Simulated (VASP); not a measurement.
Input of a VASP 6.6.1 run:

Contents of INCAR:

```
SYSTEM = WS2
ALGO = Normal
EDIFF = 1E-7
EDIFFG = -0.005
ENCUT = 600
GGA = PE
IBRION = 2
ISIF = 3
ISMEAR = 0
IVDW = 12
KPAR = 8
LASPH = .True.
LATTICE_CONSTRAINTS = .TRUE. .TRUE. .FALSE.
LCHARG = .False.
LREAL = .False.
LWAVE = .False.
NELM = 80
NSW = 90
PREC = Accurate
SIGMA = 0.03
```

Contents of KPOINTS:

```
k-points
0
Gamma
  12 12 1
  0 0 0
```

Contents of POSCAR:

```
WS2                                     
1.0
    3.1558777616      0.0000000000      0.0000000000
   -1.5779388808      2.7330703088      0.0000000000
    0.0000000000      0.0000000000     39.8750000000
  S               W             
     8     4
Direct
     0.3333333300000021    0.6666666699999979    0.2304343935804072
     0.3333333300000021    0.6666666699999979    0.3094859558551994
     0.6666666699999979    0.3333333300000021    0.3836655045481117
     0.6666666699999979    0.3333333300000021    0.4626721550410843
     0.3333333300000021    0.6666666699999979    0.5373278449589154
     0.3333333300000021    0.6666666699999979    0.6163344954518881
     0.6666666699999979    0.3333333300000021    0.6905140441448001
     0.6666666699999979    0.3333333300000021    0.7695656064195929
     0.6666666699999979    0.3333333300000021    0.2699799595189397
     0.3333333300000021    0.6666666699999979    0.4231732069759821
     0.6666666699999979    0.3333333300000021    0.5768267930240181
     0.3333333300000021    0.6666666699999979    0.7300200404810598
```

Potentials or basis: VASP PAW PBE potentials, release 64 (S, W_sv).

Launch:

```bash
$ cat potpaw_PBE.64/S/POTCAR potpaw_PBE.64/W_sv/POTCAR > POTCAR
$ mpirun -np 8 vasp_std > vasp.out
```

Q: What does it give for the relaxed volume?

A: 28.65 Å³/atom.

Q: Estimate the band gap on the k mesh.

A: 1.06 eV, indirect (least direct gap 1.85 eV).

Final structure:
```yaml
crystal:
  lattice:
    - [3.15546, 0.00000, 0.00000]
    - [-1.57773, 2.73271, 0.00000]
    - [0.00000, 0.00000, 39.87500]
  atoms:
    - { symbol: S, position: [0.33333, 0.66667, 0.23160] }
    - { symbol: S, position: [0.33333, 0.66667, 0.31066] }
    - { symbol: S, position: [0.66667, 0.33333, 0.38425] }
    - { symbol: S, position: [0.66667, 0.33333, 0.46322] }
    - { symbol: S, position: [0.33333, 0.66667, 0.53678] }
    - { symbol: S, position: [0.33333, 0.66667, 0.61575] }
    - { symbol: S, position: [0.66667, 0.33333, 0.68934] }
    - { symbol: S, position: [0.66667, 0.33333, 0.76840] }
    - { symbol: W, position: [0.66667, 0.33333, 0.27116] }
    - { symbol: W, position: [0.33333, 0.66667, 0.42373] }
    - { symbol: W, position: [0.66667, 0.33333, 0.57627] }
    - { symbol: W, position: [0.33333, 0.66667, 0.72884] }
```

Caveat: spin-orbit coupling is left out, which moves the levels of the heavy elements. A hybrid or GW would open this gap; PBE tends to underestimate it.

Run time: the PBE+D3(BJ) cell relaxation behind this (12 atoms in its input) needed 31 min (wall time) on 8 MPI ranks of Intel Xeon 6975P-C (Granite Rapids). The host was shared with other jobs.
